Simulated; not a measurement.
An input for the program (SnSb):

input.yaml

```yaml
crystal:
  lattice: { a: 6.13, b: 6.13, c: 6.13, alpha: 90.0, beta: 90.0, gamma: 90.0 }
  space_group: 225
  setting: { hermann_mauguin: Fm-3m }
  reduce_to_primitive: true
  atoms:
    - { symbol: Sb, position: [0.5, 0.0, 0.0] }
    - { symbol: Sn, position: [0.0, 0.0, 0.0] }
kpoints:
  mp_grid: { grid: [8, 8, 8] }
scf:
  occupations: { method: tetrahedron }
hamiltonian:
  xc: r2scan
  dispersion: rvv10
  pseudopotentials: { kind: all_electron, datasets: crystal }
output:
  forces: true
  stress: true
  eigenvalues: true
  xc_energy_on_converged_density: [revpbe, blyp, rpbe]
```

Potentials or basis: all-electron PAW datasets made for the crystal.

Run with:

```console
$ dft run input.yaml --threads 1 --pin off --max-ram 2560MiB --backend cpu --events-out ev --progress --plain --runs-dir out
```

Does this run start?

The run stopped without a result. It printed:

Output:

```text
Error: output.xc_energy_on_converged_density with hamiltonian.dispersion: rvv10 — rVV10 stands in the run's components.e_xc, and no spelling names it: the densities would be reported as the semilocal parent's, and the run's own functional could not be listed; converge with dispersion: none
```

Time and hardware: the run behind this (2 atoms in its input) lasted 0.03 s of wall time on one thread of Arm Neoverse V1. The host was shared with other jobs. The program was a development build.
